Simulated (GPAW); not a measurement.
The system is InP.

```xyz
4
Lattice="4.1681 0.0000 0.0000 -2.0841 3.6097 0.0000 0.0000 0.0000 6.8400" Properties=species:S:1:pos:R:3 pbc="T T T"
In    0.0000    2.4065    0.0013
In    2.0841    1.2032    3.4213
P     0.0000    2.4065    2.5637
P     2.0841    1.2032    5.9837
```

Measurements of this composition are mostly on another form, of space group No. 216.

Base run:

* Program: GPAW 26.7.0
* Functional: r2SCAN
* Potentials or basis: GPAW PAW data sets (gpaw-data 1.2.1)
* Cutoff: 600 eV
* Basis: pw
* k mesh: 6 × 6 × 3
* Occupations: fermi-dirac, width 0.05 eV
* Spin: no spin polarisation

Its results: band gap on the k mesh 1.08 eV, direct; pressure -0.1 GPa; largest force 0.004 eV/Å.

**Question.** The run is repeated on the same cell with these changes: functional from r2SCAN to PBE; cutoff from 600 eV to 450 eV. What comes out?

**Answer.** Band gap on the k mesh 0.65 eV, direct; pressure 0.4 GPa; largest force 0.004 eV/Å.

r2SCAN gives the wider gap, since meta-GGAs in the generalised Kohn-Sham scheme recover part of the derivative discontinuity.

Caveats: spin-orbit coupling is left out, which moves the levels of the heavy elements; the PAW data sets were made with another functional, which shifts forces and pressure a little (some runs); the cutoff is short for stress and forces, so pressures can be off by a GPa or more (some runs).

Wall-clock times with 4 atoms in the input: PBE single point, 20 s on one thread of Intel Xeon Platinum 8488C (Sapphire Rapids); r2SCAN band structure, 7.9 min on one thread of Intel Xeon Platinum 8375C (Ice Lake). Each time covers all that its run computed. The hosts were shared with other jobs, which can slow a run.
